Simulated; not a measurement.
Here is a calculation.

Contents of input.yaml:

```yaml
crystal:
  lattice:
    - [4.2142942202, 0.0, 0.0]
    - [-2.1071471101, 3.6496858537, 0.0]
    - [0.0, 0.0, 6.86211178]
  atoms:
    - { symbol: Te, position: [0.6666666667, 0.3333333333, 0.75] }
    - { symbol: Te, position: [0.3333333333, 0.6666666667, 0.25] }
    - { symbol: Mg, position: [0.0, 0.0, 0.0] }
    - { symbol: Mg, position: [0.0, 0.0, 0.5] }
kpoints:
  mp_grid: { grid: [7, 7, 4] }
  band_path:
    path:
      - [0.0, 0.0, 0.0]
      - [0.5, 0.0, 0.0]
      - [0.3333333333, 0.3333333333, 0.0]
      - [0.0, 0.0, 0.0]
      - [0.0, 0.0, 0.5]
      - [0.5, 0.0, 0.5]
      - [0.3333333333, 0.3333333333, 0.5]
      - [0.0, 0.0, 0.5]
    npoints: 8
scf:
  occupations: { method: fermi_dirac, width: 0.05 }
hamiltonian:
  xc: pbe
  pseudopotentials: { kind: all_electron, lapw: { basis_error: 0.002 } }
output:
  forces: true
  stress: true
  eigenvalues: true
```

Potentials or basis: all-electron LAPW, scalar-relativistic.

The run is started by

```console
$ dft run input.yaml --threads 2 --pin off --max-ram 6144MiB --backend cpu --events-out ev --progress --plain --runs-dir out
```

Problem. What does it give for the band gap on the k mesh?

Solution. 1.06 eV, indirect (least direct gap 1.86 eV).

Problem. Predict the band gap along the path.

Solution. 0.84 eV, indirect (least direct gap 1.86 eV).

Problem. What does it give for the pressure?

Solution. 0.5 GPa.

Stress tensor (GPa, compression positive):
```
0.58 0.00 0.00
0.00 0.58 0.00
0.00 0.00 0.48
```

Caveat: spin-orbit coupling is left out, which moves the levels of the heavy elements; the mesh misses the band edges, which the band path finds closer together.

Time and hardware: the PBE band structure behind this (4 atoms in its input) took 15 s of wall time on 2 threads of Intel Xeon at 2.7 GHz, with a peak memory of 0.36 GiB. The host was shared, so the time is rough. The program was a development build.
